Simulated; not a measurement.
Debugging a band structure of Ge, space group Cmmm (Python API).

`ge.py`
```python
"""Bands of Ge along a path through the zone."""

from pathlib import Path
import logging
import sys

import dft
import numpy as np

logging.basicConfig(stream=sys.stdout, format="%(levelname)s:%(name)s:%(message)s")
logger = logging.getLogger("ge")
logger.setLevel(logging.INFO)

SETTINGS = {
    "functional": "LDA",
    "cutoff": 550,
    "n_empty": 6,
}


def main() -> None:
    cell = (
        dft.Lattice((1.397149, -2.600516, 0.0), (1.397149, 2.600516, 0.0), (0.0, 0.0, 2.698231))
        .atom("Ge", (0.5, 0.5, 0.0))
    )

    # high-symmetry points in fractions of the reciprocal vectors
    path = [
        ("G", (0.0, 0.0, 0.0)),
        ("S", (0.0, 0.5, 0.0)),
        ("R", (0.0, 0.5, 0.5)),
        ("Z", (0.0, 0.0, 0.5)),
        ("T", (-0.5, 0.5, 0.5)),
    ]
    model = cell.calculation()
    model = model.functional(SETTINGS["functional"])
    model = model.pseudopotentials("paw")
    model = model.basis(SETTINGS["cutoff"])
    model = model.kpoints(9)
    model = model.occupations(dft.OccupationsMethod.FERMI_DIRAC, width=100 * dft.meV)
    model = model.band_structure([point for _, point in path], intervals=10)
    model = model.scf(extra_bands=SETTINGS["n_empty"])
    model = model.density_of_states(energy_step=0.1, projected=True)
    model = model.density()
    model = model.potential()
    model = model.electron_localization_function()
    model = model.output_files(volumetric_format="npy")
    outcome = model.run(threads=1)
    rep = outcome.report

    n_atoms = len(rep["lattice"]["sites"])
    print("F =", round(rep["free_energy_ev"], 4), "eV for", n_atoms, "atoms")
    print("E(sigma -> 0) =", round(rep["energy_sigma0_ev"], 4), "eV, TS =", round(rep["entropy_ts_ev"], 5), "eV")
    print("closed by", rep["closed_by"], "after", rep["n_iterations"], "iterations")

    dos = outcome.density_of_states()
    energy = np.asarray(dos.energies_ev) - dos.fermi_ev
    projected = outcome.projected_density_of_states()
    # electrons in each projected shell, from the curves below the Fermi level
    step = energy[1] - energy[0]
    for index, site in enumerate(projected.sites):
        for shell in site.shells:
            curve = sum(np.sum(part.g_bin_mean_per_ev, axis=0) for part in shell.curves)
            logger.info(f"site {index} {site.species:2s} {shell.label:3s} filled {curve[energy <= 0].sum() * step:7.3f}  at E_F {np.interp(0, energy, curve):7.3f} /eV")

    folder = Path(outcome.write_results("fields"))
    logger.info("densities in e/A^3, potentials in eV, ELF without unit")
    for name in sorted(p.name for p in folder.glob("*.npy")):
        field = np.load(folder / name)
        logger.info(f"{name:16s} {str(field.shape):16s} min {field.min():10.4f}  mean {field.mean():10.4f}  max {field.max():10.4f}")

    bands = outcome.band_structure()
    fermi = bands.fermi_energy_ev
    logger.info(f"zero of the bands: {fermi:.3f} eV, the Fermi level found on the SCF mesh")
    for spin, channel in enumerate(bands.channels):
        levels = channel.eigenvalues_ev - fermi
        crossing = [b for b in range(levels.shape[1]) if levels[:, b].min() < 0 < levels[:, b].max()]
        print(f"channel {spin}: bands that cross the Fermi level on this path:", [b + 1 for b in crossing] or "none")
        shown = crossing or sorted(np.argsort(np.abs(levels).min(axis=0))[:2])
        for k, row in zip(bands.kpoints_frac, levels[:, shown]):
            print(f"{k[0]:7.3f} {k[1]:7.3f} {k[2]:7.3f}  ", " ".join(f"{e:8.3f}" for e in row))


if __name__ == "__main__":
    main()
```

```console
$ python ge.py
Traceback (most recent call last):
  File "ge.py", line 85, in <module>
    main()
    ~~~~^^
  File "ge.py", line 23, in main
    dft.Lattice((1.397149, -2.600516, 0.0), (1.397149, 2.600516, 0.0), (0.0, 0.0, 2.698231))
    ~~~~~~~~~~~~~~^^^^^^^^^^^^^^^^^^^^^^^^^^^^^^^^^^^^^^^^^^^^^^^^^^^^^^^^^^^^^^^^^^^^^^^^^^^^^
TypeError: Lattice.__init__() takes 1 positional argument but 4 were given
$ echo $?
1
```

Why does it end like this?

The fault: a lattice is made by Lattice.of, not by the class itself. The change:

```diff
--- before
+++ after
@@ -22,3 +22,3 @@
     cell = (
-        dft.Lattice((1.397149, -2.600516, 0.0), (1.397149, 2.600516, 0.0), (0.0, 0.0, 2.698231))
+        dft.Lattice.of((1.397149, -2.600516, 0.0), (1.397149, 2.600516, 0.0), (0.0, 0.0, 2.698231))
         .atom("Ge", (0.5, 0.5, 0.0))
```

After the fix:

Output of `python ge.py`:
```text
F = -4215.5031 eV for 1 atoms
E(sigma -> 0) = -4215.4979 eV, TS = 0.01049 eV
closed by deck_thresholds after 6 iterations
INFO:ge:site 0 Ge 4S  filled   1.592  at E_F   0.063 /eV
INFO:ge:site 0 Ge 4P  filled   2.380  at E_F   0.343 /eV
INFO:ge:site 0 Ge 3D  filled   9.998  at E_F   0.000 /eV
INFO:ge:densities in e/A^3, potentials in eV, ELF without unit
INFO:ge:elf.npy          (24, 24, 24)     min     0.0116  mean     0.3293  max     0.8150
INFO:ge:rho.npy          (24, 24, 24)     min     0.0637  mean     0.7140  max    56.7489
INFO:ge:v_es.npy         (24, 24, 24)     min   -38.2461  mean     5.0448  max    13.4380
INFO:ge:v_tot.npy        (24, 24, 24)     min   -59.4424  mean    -5.4514  max     6.5943
INFO:ge:zero of the bands: 10.053 eV, the Fermi level found on the SCF mesh
channel 0: bands that cross the Fermi level on this path: [7, 8]
  0.000   0.000   0.000      6.577    7.024
  0.000   0.050   0.000      6.635    6.777
  0.000   0.100   0.000      5.964    6.808
  0.000   0.150   0.000      4.484    6.009
  0.000   0.200   0.000      2.782    5.355
  0.000   0.250   0.000      1.070    4.780
  0.000   0.300   0.000     -0.583    4.292
  0.000   0.350   0.000     -2.136    3.902
  0.000   0.400   0.000     -3.547    3.617
  0.000   0.450   0.000     -4.714    3.445
  0.000   0.500   0.000     -5.263    3.387
  0.000   0.500   0.050     -5.215    3.434
  0.000   0.500   0.100     -5.072    3.573
  0.000   0.500   0.150     -4.837    3.801
  0.000   0.500   0.200     -4.517    4.111
  0.000   0.500   0.250     -4.121    3.785
  0.000   0.500   0.300     -3.666    2.364
  0.000   0.500   0.350     -3.182    1.035
  0.000   0.500   0.400     -2.720   -0.166
  0.000   0.500   0.450     -2.367   -1.156
  0.000   0.500   0.500     -2.230   -1.622
  0.000   0.450   0.500     -1.837   -1.499
  0.000   0.400   0.500     -2.361   -0.209
  0.000   0.350   0.500     -3.003    1.254
  0.000   0.300   0.500     -3.646    2.829
  0.000   0.250   0.500     -4.233    4.484
 -0.000   0.200   0.500     -4.735    6.176
  0.000   0.150   0.500     -5.137    7.812
  0.000   0.100   0.500     -5.429    9.041
  0.000   0.050   0.500     -5.606    9.607
  0.000   0.000   0.500     -5.665    9.794
 -0.050   0.050   0.500     -5.614    9.274
 -0.100   0.100   0.500     -5.459    8.035
 -0.150   0.150   0.500     -5.204    6.512
 -0.200   0.200   0.500     -4.855    4.918
 -0.250   0.250   0.500     -4.420    3.346
 -0.300   0.300   0.500     -3.917    1.841
 -0.350   0.350   0.500     -3.374    0.435
 -0.400   0.400   0.500     -2.844   -0.837
 -0.450   0.450   0.500     -2.428   -1.883
 -0.500   0.500   0.500     -2.372   -2.263
```

Reading the output:
- Total energies depend on the potentials; only differences at equal settings carry meaning. A total without «per atom» is that of the cell as typed.
- For a metal this k-point mesh is coarse: on a finer one energies can move by several to tens of meV an atom and pressures by half a GPa or more, differences at one mesh by less.
- Projections exist only for the shells that the potentials hold, some of them semicore, and samples at single energies can miss narrow peaks.
- The fields are valence quantities on the plane-wave grid; their values near the nuclei depend on the potentials.
- This isn't the structure that Ge takes at ambient conditions.
- Levels are Kohn-Sham eigenvalues on this mesh, without spin-orbit coupling.
- The density of states is complete only as far up as bands were computed.
- It ran for 2.4 s on 1 thread of Intel(R) Xeon(R) Platinum 8488C (Sapphire Rapids), on a shared host, peak memory 0.41 GiB.

(Lines on the test bed's own set-up are left out of the output.)
